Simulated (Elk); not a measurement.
Crystal: PbSe (Clausthalite).

```
Pb Se
1.0
     0.00000    3.06065    3.06065
     3.06065    0.00000    3.06065
     3.06065    3.06065    0.00000
Pb Se
1 1
Direct
  0.00000 0.00000 0.00000
  0.50000 0.50000 0.50000
```

Base run:

| Quantity | Value |
| --- | --- |
| Program | Elk 11.2.3 (patched build) |
| Functional | PBE |
| Potentials or basis | APW+lo converged |
| rgkmax | 10 |
| k mesh | 8 × 8 × 8 |
| Occupations | fermi-dirac, width 0.05 eV |
| Spin | no spin polarisation |

Its results: band gap on the k mesh 0.29 eV, direct.

**Question.** The run is repeated on the same cell with these changes: functional from PBE to PBEsol. What comes out?

**Answer.** Band gap on the k mesh 0.20 eV, direct.

Caveats: spin-orbit coupling is left out, which as a rule narrows the gap of such compounds by several tenths of an eV.

A k mesh can miss the band edges.

Not every run made on this cell is shown here.

Wall times with 2 atoms in the input: PBE single point, 32 s on 4 threads of Intel Xeon Platinum 8488C (Sapphire Rapids); PBEsol single point, 41 s on 4 threads of Arm Neoverse V1. The times give a sense of scale, and aren't a controlled comparison. The hosts were shared, so the times are rough.
